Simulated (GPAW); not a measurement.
The system is Ru.

```xyz
2
Lattice="2.7058 0.0000 0.0000 -1.3529 2.3433 0.0000 0.0000 0.0000 4.2819" Properties=species:S:1:pos:R:3 pbc="T T T"
Ru    1.3529    0.7811    3.2114
Ru    0.0000    1.5622    1.0705
```

| Item | Value |
| --- | --- |
| Program | GPAW 26.7.0 |
| Task | relaxation of cell and atoms |
| Functional | RPBE |
| Dispersion | D3(BJ) |
| Potentials or basis | the program's PAW data sets (release 1.2.1) made for this functional |
| Cutoff | 600 eV |
| Basis | pw |
| k mesh | 8 × 8 × 5 |
| Occupations | fermi-dirac, width 0.05 eV |
| Spin | no spin polarisation |

At the start: pressure -33.1 GPa; volume 13.57 Å³/atom.

Where does the relaxation end?

Over 13 steps the energy falls by 138.1 meV/atom and the volume is 12.34 Å³/atom (-9.1 %); space group P6_3/mmc (No. 194, to 0.05 Å).

The path:
```csv
step,energy change (eV),largest force (eV/Å),pressure (GPa),volume (Å³)
1,0.0000,0.0001,-33.09,27.15
2,-0.1868,0.0001,-20.42,26.03
3,-0.2697,0.0001,5.81,24.35
4,-0.2712,0.0001,5.07,24.39
5,-0.2734,0.0001,3.67,24.46
6,-0.2753,0.0001,1.83,24.56
7,-0.2762,0.0001,-0.20,24.68
8,-0.2762,0.0000,-0.20,24.68
9,-0.2762,0.0000,-0.18,24.68
10,-0.2762,0.0000,-0.17,24.68
11,-0.2762,0.0000,-0.14,24.68
12,-0.2762,0.0000,-0.12,24.67
13,-0.2762,0.0000,-0.09,24.67
```

Final structure:
```cif
data_structure
_symmetry_space_group_name_H-M 'P 1'
_symmetry_Int_Tables_number 1
_cell_length_a 2.6180
_cell_length_b 2.6180
_cell_length_c 4.1567
_cell_angle_alpha 90.000
_cell_angle_beta 90.000
_cell_angle_gamma 120.000
_cell_volume 24.67
loop_
_atom_site_label
_atom_site_type_symbol
_atom_site_fract_x
_atom_site_fract_y
_atom_site_fract_z
_atom_site_occupancy
Ru1 Ru 0.66667 0.33333 0.75000 1
Ru2 Ru 0.33333 0.66667 0.25000 1
```

Caveat: the real-space grid changes only in steps as the cell moves; pairwise dispersion overbinds metals, which lowers pressure and volume.

The RPBE+D3(BJ) cell relaxation behind this (2 atoms in its input) needed 84 s of wall time on one thread of AMD EPYC 7B13 (Zen 3). The host was shared, so the time is rough.
